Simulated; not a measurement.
## Al2CdSe4: field gradients at two levels of theory

Cell: a computed structure from the Materials Project (it need not be an observed phase), taken as it stands.

Space group Fd-3m:1 (No. 227); a = 10.8444 Å.

| site | Wyckoff | site symmetry | x | y | z |
| --- | --- | --- | --- | --- | --- |
| Al | 16d | .-3m | 0.1250 | 0.1250 | 0.6250 |
| Cd | 8a | -43m | 0.7500 | 0.7500 | 0.2500 |
| Se | 32e | .3m | 0.6387 | 0.6387 | 0.8613 |

One atom of each set is listed; the run and its k-mesh use a cell of 14 atoms with edges of 7.67, 7.67, 7.67 Å.

First run. Computed with an electronic-structure code: DFT, PBE, plane waves and PAW, scalar-relativistic, 420 eV cutoff, Γ-centred 5×5×5 k-points, Fermi–Dirac smearing 0.02 eV.

```json
{"site": "Al", "V_zz (10²¹ V/m²)": "-0.34", "η": "0.00"}
{"site": "Se", "V_zz (10²¹ V/m²)": "3.15", "η": "0.00"}
```

Second run. The same atoms and settings, except that spin–orbit coupling is included (fully relativistic PAW files).

(1) What does the second run give?

Results:

(1) 

| site | V_zz | η | change of V_zz |
| --- | --- | --- | --- |
| Al | -0.34 | 0.00 | 0.00 |
| Se | 3.19 | 0.00 | +0.04 |

The largest change of V_zz is on Se, from 3.15 to 3.19. In per cent, |V_zz| changes by +1 on Se (all sites that start above 0.5). Sites without a gradient aren't listed.

Of two timed runs behind this (inputs of 14 atoms), the shorter took 28 s of wall time and the longer 4.5 min, on one thread of Intel Xeon Platinum 8488C (Sapphire Rapids). Launch command: `dft run input.yaml --threads 1 --pin off --max-ram 2560MiB --backend cpu --events-out ev --progress --plain --runs-dir out`. The hosts were shared with other jobs. The program was a development build.
